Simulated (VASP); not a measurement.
# HBr (Cmc2_1) in VASP: notebook

Runs on HBr. Level: PBEsol. Tasks: single point.

All numbers are computed with VASP 6.6.1; they aren't measurements. Logs are shortened: lines on timing, memory, paths and dates and some standing lists are left out, and cuts for length are marked.

## 1. Starting point

The structure is orthorhombic, space group Cmc2_1 (No. 36). The conventional cell has a = 6.120 Å, b = 5.440 Å, c = 5.614 Å, α = 90.00°, β = 90.00°, γ = 90.00°. H (site symmetry m) has 1 Br at 1.38 Å as nearest neighbours. Br (site symmetry m) is surrounded by 1 H at 1.38 Å.

## 2. Single point, PBEsol

INCAR reads:

```
SYSTEM = HBr
PREC = Accurate
ENCUT = 520
EDIFF = 1E-6
ISMEAR = 0
SIGMA = 0.05
LREAL = .FALSE.
LASPH = .TRUE.
NELM = 100
ALGO = Normal
ISIF = 2
LWAVE = .FALSE.
LCHARG = .FALSE.
GGA = PS
NBANDS = 16
```

KPOINTS reads:

```
regular mesh
0
G
  6 6 4
  0 0 0
```

POSCAR reads:

```
HBr
1.0
    3.0600000000     -2.7200000000      0.0000000000
    3.0600000000      2.7200000000      0.0000000000
    0.0000000000      0.0000000000      5.6140000000
H Br
2 2
Direct
    0.9250000000      0.0750000000      0.8210000000
    0.0750000000      0.9250000000      0.3210000000
    0.7500000000      0.2500000000      0.0000000000
    0.2500000000      0.7500000000      0.5000000000
```

Potentials or basis: VASP PAW PBE potentials, release 64 (H, Br).

Launch:

```bash
$ cat potpaw_PBE.64/H/POTCAR potpaw_PBE.64/Br/POTCAR > POTCAR
$ mpirun -np 1 vasp_std > vasp.out
```

OUTCAR:

```text
SYSTEM = HBr
   PREC = Accurate
   ENCUT = 520
   EDIFF = 1E-6
   ISMEAR = 0
   LREAL = .FALSE.
   LASPH = .TRUE.
   NELM = 100
   ISIF = 2
   GGA = PS

 ion  position               nearest neighbor table
   1  0.925  0.075  0.821-   3 1.38
   2  0.075  0.925  0.321-   4 1.38
   3  0.750  0.250  0.000-   1 1.38
   4  0.250  0.750  0.500-   2 1.38

  LATTYP: Found a base centered orthorhombic cell.
 ALAT       =     5.4400000000
 B/A-ratio  =     1.1250000000
 C/A-ratio  =     1.0319852941

  Lattice vectors:

 A1 = (  -3.0600000000,  -2.7200000000,   0.0000000000)
 A2 = (   3.0600000000,  -2.7200000000,   0.0000000000)
 A3 = (   0.0000000000,   0.0000000000,   5.6140000000)

Analysis of symmetry for initial positions (statically):
=====================================================================
 Subroutine PRICEL returns:
 Original cell was already a primitive cell.

 Routine SETGRP: Setting up the symmetry group for a
 base centered orthorhombic supercell.

 Subroutine GETGRP returns: Found  4 space group operations
 (whereof  2 operations were pure point group operations)
 out of a pool of  8 trial point group operations.

The static configuration has the point symmetry C_1h.
 The point group associated with its full space group is C_2v.

Analysis of symmetry for dynamics (positions and initial velocities):
=====================================================================
 Subroutine PRICEL returns:
 Original cell was already a primitive cell.

 Routine SETGRP: Setting up the symmetry group for a
 base centered orthorhombic supercell.

 Subroutine GETGRP returns: Found  4 space group operations
 (whereof  2 operations were pure point group operations)
 out of a pool of  8 trial point group operations.

The dynamic configuration has the point symmetry C_1h.
 The point group associated with its full space group is C_2v.

 Subroutine INISYM returns: Found  4 space group operations
 (whereof  2 operations are pure point group operations),
 and found     1 'primitive' translations

----------------------------------------------------------------------------------------

                                     Primitive cell

  volume of cell :      93.4529

  direct lattice vectors                    reciprocal lattice vectors
     3.060000000 -2.720000000  0.000000000     0.163398693 -0.183823529  0.000000000
     3.060000000  2.720000000  0.000000000     0.163398693  0.183823529  0.000000000
     0.000000000  0.000000000  5.614000000     0.000000000  0.000000000  0.178126113

  length of vectors
     4.094142157  4.094142157  5.614000000     0.245947602  0.245947602  0.178126113

  position of ions in fractional coordinates (direct lattice)
     0.925000000  0.075000000  0.821000000
     0.075000000  0.925000000  0.321000000
     0.750000000  0.250000000  0.000000000
     0.250000000  0.750000000  0.500000000

  ion indices of the primitive-cell ions
   primitive index   ion index
                 1           1
                 2           2
                 3           3
                 4           4

----------------------------------------------------------------------------------------

 KPOINTS: regular mesh

Automatic generation of k-mesh.
 Grid dimensions read from file:
 generate k-points for:    6    6    4

 Generating k-lattice:

  Cartesian coordinates                     Fractional coordinates (reciprocal lattice)
     0.027233115 -0.030637255  0.000000000     0.166666667 -0.000000000  0.000000000
     0.027233115  0.030637255  0.000000000    -0.000000000  0.166666667  0.000000000
     0.000000000  0.000000000  0.044531528     0.000000000  0.000000000  0.250000000

  Length of vectors
     0.040991267  0.040991267  0.044531528

  Shift w.r.t. Gamma in fractional coordinates (k-lattice)
     0.000000000  0.000000000  0.000000000

 Subroutine IBZKPT returns following result:
 ===========================================

 Found     39 irreducible k-points:

 Following reciprocal coordinates:
            Coordinates               Weight
  0.000000  0.000000  0.000000      1.000000
  0.166667 -0.000000  0.000000      4.000000
  0.333333 -0.000000  0.000000      4.000000
  0.500000  0.000000  0.000000      2.000000
  0.166667  0.166667  0.000000      2.000000
  0.333333  0.166667  0.000000      4.000000
[... 16 lines left out ...]
  0.333333  0.333333  0.250000      4.000000
  0.500000  0.333333  0.250000      8.000000
 [... further k-points ...]
   k-points           NKPTS =     39   k-points in BZ     NKDIM =     39   number of bands    NBANDS=     16
   number of dos      NEDOS =    301   number of ions     NIONS =      4
   total plane-waves  NPLWV =  37800
   dimension x,y,z NGX =    30 NGY =   30 NGZ =   42
   dimension x,y,z NGXF=    60 NGYF=   60 NGZF=   84
   ions per type =               2   2
   NGX,Y,Z   is equivalent  to a cutoff of  12.18, 12.18, 12.44 a.u.
   NGXF,Y,Z  is equivalent  to a cutoff of  24.36, 24.36, 24.87 a.u.
 SYSTEM =  HBr
   PREC   = accura    normal or accurate (medium, high low for compatibility)
   ISTART =      0    job   : 0-new  1-cont  2-samecut
   ICHARG =      2    charge: 1-file 2-atom 10-const
   ISPIN  =      1    spin polarized calculation?
   LNONCOLLINEAR =      F non collinear calculations
   LSORBIT =      F    spin-orbit coupling
   LASPH  =      T    aspherical Exc in radial PAW
   ENCUT  =  520.0 eV  38.22 Ry    6.18 a.u.   7.61  7.61 10.44*2*pi/ulx,y,z
   NELM   =    100;   NELMIN=  2; NELMDL= -5     # of ELM steps
   EDIFF  = 0.1E-05   stopping-criterion for ELM
   LREAL  =      F    real-space projection
   EDIFFG = 0.1E-04   stopping-criterion for IOM
   NSW    =      0    number of steps for IOM
   IBRION =     -1    ionic relax: 0-MD 1-quasi-New 2-CG
   NFREE  =      0    steps in history (QN), initial steepest desc. (CG)
   ISIF   =      2    stress and relaxation
   ISYM   =      2    0-nonsym 1-usesym 2-fastsym
   POTIM  = 0.5000    time-step for ionic-motion
   TEBEG  =    0.0;   TEEND  =   0.0 temperature during run
   PSTRESS=    0.0 pullay stress
   NELECT =      16.0000    total number of electrons
   NUPDOWN=      -1.0000    fix difference up-down
   EMIN   =  10.00;   EMAX   =-10.00  energy-range for DOS
   EFERMI =   0.00;   METHOD = LEGACY
   ISMEAR =     0;   SIGMA  =   0.05  broadening in eV -4-tet -1-fermi 0-gaus
   EFERMI_NEDOS =   21; number of points for ismear=-14 and -15
   IALGO  =     38    algorithm
   IMIX   =      4    mixing-type and parameters
     AMIX     =   0.40;   BMIX     =  1.00
     AMIX_MAG =   1.60;   BMIX_MAG =  1.00
  volume/ion in A,a.u.               =      23.36       157.66
  Fermi-wavevector in a.u.,A,eV,Ry     =   0.909042  1.717840 11.243273  0.826357
  Thomas-Fermi vector in A             =   2.033040
   LORBIT       =      0    0 simple, 1 ext, 2 COOP (PROOUT), +10 PAW based schemes
   GGA     = PS    functional components
   LHFCALC =     F    Hartree Fock is set to
   AEXX    =    0.0000 exact exchange contribution
   IVDW    =     0    specifies the selected vdW correction
   LEPSILON=     F    determine dielectric tensor
   LRPA    =     F    only Hartree local field effects (RPA)
 non-spin polarized calculation
 Gauss-broadening in eV      SIGMA  =   0.05
  energy-cutoff  :      520.00
  volume of cell :       93.45
 maximum number of plane-waves:      2534
   NGX = 15   NGY = 15   NGZ = 21

 number of electron      15.9999996 magnetization

 Free energy of the ion-electron system (eV)
  ---------------------------------------------------
  ext. energy  EPLUGINS =         0.00000000
  ---------------------------------------------------
  free energy    TOTEN  =       -11.09040726 eV

  energy without entropy =      -11.09040726  energy(sigma->0) =      -11.09040726

 E-fermi :  -1.8075     XC(G=0):  -7.2654

 val. band max:       -2.0477407939   @ k =   0.0000   0.0000   0.0000
 cond. band min:       2.5692754271   @ k =   0.0000   0.0000   0.0000
 fundamental gap:      4.6170162210
 Fermi energy:        -1.8075362713

 k-point     1 :       0.0000    0.0000    0.0000
  band No.  band energies     occupation
      1     -16.3747      2.00000
      2     -15.8250      2.00000
      3      -6.9333      2.00000
      4      -6.1419      2.00000
      5      -2.7099      2.00000
      6      -2.5694      2.00000
[... 8 lines left out ...]
     15       9.6411      0.00000
     16      10.1252      0.00000

 k-point     2 :       0.1667   -0.0000    0.0000
  band No.  band energies     occupation
      1     -16.3269      2.00000
      2     -15.8350      2.00000
      3      -6.8920      2.00000
      4      -6.1826      2.00000
      5      -2.9167      2.00000
      6      -2.7687      2.00000
[... 8 lines left out ...]
     15       9.5243      0.00000
     16       9.6625      0.00000

 k-point     3 :       0.3333   -0.0000    0.0000
  band No.  band energies     occupation
      1     -16.2130      2.00000
      2     -15.8725      2.00000
      3      -6.8173      2.00000
      4      -6.2603      2.00000
      5      -3.3548      2.00000
      6      -3.1648      2.00000
[... 8 lines left out ...]
     15       8.8511      0.00000
     16       9.2726      0.00000

 k-point     4 :       0.5000    0.0000    0.0000
  band No.  band energies     occupation
      1     -16.1352      2.00000
      2     -15.9117      2.00000
      3      -6.7879      2.00000
      4      -6.2935      2.00000
      5      -3.5466      2.00000
      6      -3.3554      2.00000
[... 8 lines left out ...]
     15       8.5668      0.00000
     16       8.9958      0.00000
[... 324 lines left out ...]
 k-point    22 :      -0.1667    0.1667    0.2500
  band No.  band energies     occupation
      1     -16.2057      2.00000
      2     -15.9220      2.00000
      3      -6.8090      2.00000
      4      -6.3112      2.00000
      5      -3.0966      2.00000
      6      -2.8887      2.00000
[... 8 lines left out ...]
     15       9.7203      0.00000
     16      10.1221      0.00000

 k-point    23 :       0.3333    0.3333    0.2500
  band No.  band energies     occupation
      1     -16.1062      2.00000
      2     -15.8614      2.00000
      3      -6.6371      2.00000
      4      -6.5304      2.00000
      5      -3.6064      2.00000
      6      -3.1199      2.00000
[... 8 lines left out ...]
     15       9.7718      0.00000
     16       9.9682      0.00000

 k-point    24 :       0.5000    0.3333    0.2500
  band No.  band energies     occupation
      1     -16.0550      2.00000
      2     -15.8698      2.00000
      3      -6.6962      2.00000
      4      -6.5197      2.00000
      5      -3.7139      2.00000
      6      -3.1679      2.00000
[... 8 lines left out ...]
     15      10.0201      0.00000
     16      10.5152      0.00000

 [... further k-points ...]

------------------------ aborting loop because EDIFF is reached ----------------------------------------

  FORCE on cell =-STRESS in cart. coord.  units (eV):
  Direction    XX          YY          ZZ          XY          YZ          ZX
  --------------------------------------------------------------------------------------
  -------------------------------------------------------------------------------------
  Total        0.1085463      2.1949789      2.3991204      0.0000000      0.0000000      0.0000000
  in kB        1.8609426     37.6312118     41.1310584      0.0000000      0.0000000      0.0000000
  external PRESSURE =      26.8744043 kB  Pullay stress =       0.0000000 kB

 VOLUME and BASIS-vectors are now :
 -----------------------------------------------------------------------------
  energy-cutoff  :      520.00
  volume of cell :       93.45
      direct lattice vectors                 reciprocal lattice vectors
     3.060000000 -2.720000000  0.000000000     0.163398693 -0.183823529  0.000000000
     3.060000000  2.720000000  0.000000000     0.163398693  0.183823529  0.000000000
     0.000000000  0.000000000  5.614000000     0.000000000  0.000000000  0.178126113

 POSITION                                       TOTAL-FORCE (eV/Angst)
 -----------------------------------------------------------------------------------
      3.06000     -2.31200      4.60909         0.000000     -1.264999     -1.318775
      3.06000      2.31200      1.80209         0.000000      1.264999     -1.318775
      3.06000     -1.36000      0.00000         0.000000      1.201546      1.318775
      3.06000      1.36000      2.80700         0.000000     -1.201546      1.318775
 -----------------------------------------------------------------------------------
    total drift:                               -0.000000      0.000000     -0.000382

  FREE ENERGIE OF THE ION-ELECTRON SYSTEM (eV)
  ---------------------------------------------------
  free  energy   TOTEN  =       -11.0904072636 eV

  energy  without entropy=      -11.0904072636  energy(sigma->0) =      -11.09040726
```

It took 35 s on 1 thread of AMD EPYC 7R13 (Zen 3), shared host; peak memory 0.18 GiB.

Results:

| Quantity | Value |
| --- | --- |
| Free energy | -11.0904 eV |
| Pressure | 2.7 GPa |
| Largest force | 1.827 eV/Å |
| Band gap on the k mesh | 4.62 eV, direct |

Forces on the atoms (eV/Å):
```
H    0.000 -1.265 -1.319
H    0.000  1.265 -1.319
Br   0.000  1.202  1.319
Br   0.000 -1.202  1.319
```

Caveat: the PAW data sets were made with another functional, which shifts forces and pressure a little. A hybrid or GW would open this gap; PBEsol tends to underestimate it.

## 3. Single point, PBEsol

INCAR reads:

```
SYSTEM = HBr
ALGO = Fast
EDIFF = 1E-6
ENCUT = 520
GGA = PS
ISIF = 2
ISMEAR = 0
LASPH = .TRUE.
LCHARG = .FALSE.
LREAL = .FALSE.
LWAVE = .FALSE.
NBANDS = 16
NELM = 100
PREC = Accurate
SIGMA = 0.05
```

KPOINTS reads:

```
k-points
0
G
  6 6 6
  0 0 0
```

POSCAR is that of step 2.

Potentials or basis: VASP PAW PBE potentials, release 64 (H, Br).

Launch:

```bash
$ cat potpaw_PBE.64/H/POTCAR potpaw_PBE.64/Br/POTCAR > POTCAR
$ mpirun -np 1 vasp_std > vasp.out
```

Run time: 40 s. Hardware: 1 thread of AMD EPYC 7R13 (Zen 3), shared host; peak memory 0.19 GiB.

Results (log left out):

| Quantity | Value |
| --- | --- |
| Free energy | -11.0904 eV |
| Pressure | 2.7 GPa |
| Largest force | 1.827 eV/Å |
| Band gap on the k mesh | 4.62 eV, direct |

Forces on the atoms (eV/Å):
```
H    0.000 -1.265 -1.318
H    0.000  1.265 -1.318
Br   0.000  1.202  1.318
Br   0.000 -1.202  1.318
```

Stress tensor (GPa, compression positive):
```
0.19 0.00 0.00
0.00 3.76 0.00
0.00 0.00 4.11
```

Levels at points of the mesh, in eV from the valence-band top:
```tsv
k point	band 6	band 7	band 8	band 9	band 10	band 11
(0.00, 0.00, 0.00)	-0.52	-0.46	0.00	4.62	6.24	6.85
(0.50, 0.00, 0.00)	-1.31	-0.50	-0.43	6.82	6.97	8.52
(0.50, 0.50, 0.00)	-1.07	-0.80	-0.64	5.33	5.44	6.73
(0.00, 0.00, 0.50)	-0.90	-0.27	-0.27	6.83	6.83	7.84
(0.50, 0.00, 0.50)	-1.13	-0.32	-0.32	5.77	5.77	8.50
(0.50, 0.50, 0.50)	-1.36	-1.17	-1.17	6.60	6.60	8.42
```

Caveat: the PAW data sets were made with another functional, which shifts forces and pressure a little. As with any semilocal functional, this PBEsol gap is likely too small.

(Part 1 of 2 ends here.)
